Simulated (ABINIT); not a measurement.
The system is SmS.

```
Sm S
1.0
     0.00000    2.94000    2.94000
     2.94000    0.00000    2.94000
     2.94000    2.94000    0.00000
Sm S
1 1
Cartesian
  2.9400 2.9400 2.9400
  0.0000 0.0000 0.0000
```

- Program: ABINIT 10.8.3 (patched build)
- Task: relaxation of cell and atoms
- Functional: LDA
- Potentials or basis: JTH PAW LDA v2.0
- Cutoff: 544 eV
- k mesh: 6 × 6 × 6
- Occupations: fermi-dirac, width 0.05 eV
- Spin: collinear spin, ferromagnetic start
- Starting moments: [5.0, 0.0] μB

At the start: pressure -7.5 GPa; volume 25.41 Å³/atom.

How do energy, volume and symmetry change on relaxing?

Over 6 steps the energy falls by 86.4 meV/atom and the volume is 22.16 Å³/atom (-12.8 %); space group Fm-3m (No. 225, to 0.05 Å); moment 5.77 μB per cell.

Step by step:
```tsv
step	energy change (eV)	largest force (eV/Å)	pressure (GPa)	volume (Å³)
1	0.0000	0.0000	-7.55	50.82
2	-0.0514	0.0000	-6.58	49.66
3	-0.1672	0.0000	1.80	43.31
4	-0.1726	0.0000	-0.30	44.49
5	-0.1727	0.0000	-0.01	44.32
6	-0.1727	0.0000	0.00	44.31
```

Final structure:
```xyz
2
Lattice="0.0000 2.8087 2.8087 2.8087 0.0000 2.8087 2.8087 2.8087 0.0000" Properties=species:S:1:pos:R:3 pbc="T T T"
Sm    2.8087    2.8087    2.8087
S     0.0000    0.0000    0.0000
```

Caveat: the magnetic or orbital state may not be the lowest; the volume moved by -13 % from the deposited cell, more than functionals usually miss; without U or exact exchange the f levels are misplaced, which can close gaps and shift moments and volumes.

A run of the LDA cell relaxation behind this (2 atoms in its input) needed 99 s (wall time) on 4 MPI ranks of Intel Xeon 6975P-C (Granite Rapids). Launch command: `mpirun --bind-to none -np 4 abinit run.abi > log 2>&1`. The host was shared, so the time is rough.
